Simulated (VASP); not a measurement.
## GaP: relaxation of cell and atoms with PBEsol

Crystal: GaP.

```xyz
4
Lattice="3.8811 0.0000 0.0000 -1.9406 3.3611 0.0000 0.0000 0.0000 6.3937" Properties=species:S:1:pos:R:3 pbc="T T T"
Ga    1.9406    1.1204    3.1965
Ga    0.0000    2.2408   -0.0003
P     1.9406    1.1204    5.5884
P     0.0000    2.2408    2.3916
```

Measurements of this composition are mostly on another form, of space group No. 216.

```
Program                : VASP 6.6.1
Task                   : relaxation of cell and atoms
Functional             : PBEsol
Potentials or basis    : VASP PAW PBE potentials, release 64 (Ga_d, P)
Cutoff                 : 600 eV
k mesh                 : 9 × 9 × 4
Occupations            : gaussian, width 0.02 eV
Spin                   : no spin polarisation
Dipole correction      : no
Further INCAR settings : ALGO = Normal; EDIFF = 1e-06; IBRION = 2; EDIFFG = -0.005; NSW = 70; ISIF = 3
```

```yaml
Relaxed_volume: 20.09 Å³/atom
Relaxed_cell: a = 3.833 Å, b = 3.833 Å, c = 6.315 Å, α = 90.00°, β = 90.00°, γ = 120.00°
Space_group_after_relaxing_to_0.05_Å: P6_3mc (No. 186)
Energy_gained_by_relaxing: 7.3 meV/atom
Ionic_steps: 7
Pressure_after_relaxing: 0.0 GPa
Largest_force_after_relaxing: 0.004 eV/Å
Band_gap_on_the_k_mesh: 1.29 eV, direct
```

Forces on the atoms (eV/Å):
```
Ga   0.000  0.000  0.004
Ga   0.000  0.000  0.004
P    0.000  0.000 -0.004
P    0.000  0.000 -0.004
```

The path:
| step | energy change (eV) | largest force (eV/Å) | pressure (GPa) | volume (Å³) |
| --- | --- | --- | --- | --- |
| 1 | 0.0000 | 0.0052 | -3.07 | 83.41 |
| 2 | -0.0201 | 0.0202 | 1.84 | 78.68 |
| 3 | -0.0293 | 0.0100 | -0.04 | 80.36 |
| 4 | -0.0293 | 0.0107 | 0.06 | 80.30 |
| 5 | -0.0293 | 0.0011 | -0.16 | 80.38 |
| 6 | -0.0293 | 0.0066 | -0.01 | 80.35 |
| 7 | -0.0293 | 0.0038 | -0.02 | 80.35 |

Final structure:
```xyz
4
Lattice="3.8330 0.0000 0.0000 -1.9165 3.3194 0.0000 0.0000 0.0000 6.3151" Properties=species:S:1:pos:R:3 pbc="T T T"
Ga    1.9165    1.1065    3.1574
Ga    0.0000    2.2130    6.3150
P     1.9165    1.1065    5.5196
P     0.0000    2.2130    2.3620
```

Levels at points of the mesh, in eV from the valence-band top:
```tsv
k point	band 14	band 15	band 16	band 17	band 18	band 19	band 20	band 21	band 22
(0.00, 0.00, 0.00)	-1.27	-1.27	-0.18	0.00	0.00	1.29	1.83	3.58	3.58
(0.00, 0.00, 0.50)	-4.07	-0.72	-0.72	-0.72	-0.72	2.08	2.08	4.35	4.35
```

It took 3.3 min on 1 thread of Intel(R) Xeon(R) Platinum 8375C CPU @ 2.90GHz (Ice Lake), on a shared host, peak memory 0.27 GiB.

Caveat: the PAW data sets were made with another functional, which shifts forces and pressure a little; an odd mesh through Γ misses points on the zone boundary, where band edges often lie.
